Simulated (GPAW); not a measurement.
Runs of GPAW 26.7.0 on ScF3. Symmetry: Pm-3m, No. 221, cubic system. Conventional cell: a = 4.012 Å, b = 4.012 Å, c = 4.012 Å, α = 90.00°, β = 90.00°, γ = 90.00°. Around Sc (site symmetry m-3m) lie 6 F at 2.01 Å. Around F (site symmetry 4/mmm) lie 2 Sc at 2.01 Å. 

| task | level | potentials or basis | U | k mesh | cutoff (eV) | smearing | maxiter | k mesh for the Wannier functions | wannier start | wannier functional | wannier space | other keys | gap on the mesh (eV) | pressure (GPa) |
| --- | --- | --- | --- | --- | --- | --- | --- | --- | --- | --- | --- | --- | --- | --- |
| Wannier functions | r2SCAN | GPAW PAW data sets (gpaw-data 1.2.1), pw | - | 7 × 7 × 7 | 800 | fermi-dirac 0.05 eV | 150 | 4 × 4 × 4 | scdm | var | filled bands | - | 7.09 | (a) |
| single point | LDA+U | the program's PAW data sets (release 1.2.1) made for this functional, pw | Sc d U = 3.5 eV | 6 × 6 × 6 | 650 | fermi-dirac 0.01 eV | 150 | - | - | - | - | - | 7.30 | -0.1 |
| dielectric tensor | LDA+U | the program's PAW data sets (release 1.2.1) made for this functional, pw | Sc d U = 3.5 eV | 6 × 6 × 6 | 650 | fermi-dirac 0.001 eV | 150 | - | - | - | - | - | 7.30 | - |
| optical spectrum | LDA+U | the program's PAW data sets (release 1.2.1) made for this functional, pw | Sc d U = 3.5 eV | 6 × 6 × 6 | 650 | fermi-dirac 0.001 eV | 150 | - | - | - | - | - | 7.30 | - |

Alike in all rows: no spin polarisation; cell as given.

Problem. Estimate the missing entries.

Solution. (a) -0.2.

Caveats: an odd mesh through Γ misses points on the zone boundary, where band edges often lie (some runs); the long-wavelength limit can be off by several per cent where d states take part (some runs); response on these states lacks terms of the Hamiltonian (some runs); the PAW data sets were made with another functional, which shifts forces and pressure a little (some runs); the cutoff is short for stress and forces, so pressures can be off by a GPa or more (some runs); independent-particle spectra lack excitons (some runs).

Run times: 4 timed runs behind this (inputs of 4 atoms) needed 26 s to 16 min of wall time each, on one thread of Arm Neoverse V1 or Intel Xeon 6975P-C (Granite Rapids). Among them: LDA+U single point, 26 s. The hosts were shared with other jobs, which can slow a run.
